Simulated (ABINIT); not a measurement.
The system is NbB2.

```xyz
3
Lattice="3.0860 0.0000 0.0000 -1.5430 2.6726 0.0000 0.0000 0.0000 3.3060" Properties=species:S:1:pos:R:3 pbc="T T T"
Nb    0.0000    0.0000    0.0000
B     1.5430    0.8909    1.6530
B     0.0000    1.7817    1.6530
```

Program: ABINIT 10.8.3 (patched build). Alike in all runs: cell as given; cutoff (eV) 408; smearing fermi-dirac 0.05 eV. Hardware: 1 thread of Arm Neoverse V2 (shared host).

**Question.** Order these runs on this cell by their wall time, lowest first.
A. task band structure; level RPBE; potentials or basis JTH PAW PBE v2.0; spin SOC, no magnetisation; k mesh 10 × 10 × 8; mesh quality not flagged
B. task single point; level LDA; potentials or basis JTH PAW LDA v2.0; spin off; k mesh 6 × 6 × 5; mesh quality coarse
C. task band structure; level rPW86PBE; potentials or basis JTH PAW PBE v2.0; spin off; k mesh 10 × 10 × 8; mesh quality not flagged

**Answer.** B (5 s), C (30 s), A (100 s).

Caveats: some runs use coarse meshes; the atomic spheres overlap.

Runs at the PBE level aren't shown here.
